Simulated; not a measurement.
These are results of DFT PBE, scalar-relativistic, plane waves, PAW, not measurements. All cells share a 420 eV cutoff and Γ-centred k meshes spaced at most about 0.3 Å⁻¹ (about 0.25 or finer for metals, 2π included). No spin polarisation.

Formation energies are uncorrected and count from the elements' standard states at the same level.

These are static total energies at zero pressure. The k mesh leaves some 4 meV/atom of noise in the energy of each metallic cell.

Other known phases may be missing.

A binary system X–Z gave these lowest structures (from databases or invented), with X the less electronegative element:

```csv
x(Z),space group,V (Å³/atom),ΔE_f (eV/atom),gap on mesh (eV)
0.250,P6_3/mmc (No. 194),30.9,-0.20,0.00
0.448,P-62m (No. 189),28.1,-0.36,0.00
0.500,Cmcm (No. 63),26.6,-0.41,0.00
0.667,Fd-3m (No. 227),22.5,-0.49,0.00
0.750,P6_3/mmc (No. 194),22.4,-0.45,0.00
0.786,Immm (No. 71),21.2,-0.39,0.00
```

Task: X is a lanthanide and Z is a p-block element of period 3. Which are they?

Result: X = La, Z = Al. The deepest point is LaAl2 (Fd-3m, 22.5 Å³/atom, -0.49 eV/atom). Other pairs may give like rows; this one was computed.

Some types were kept out of the candidates beforehand, so the set may lack a known form.
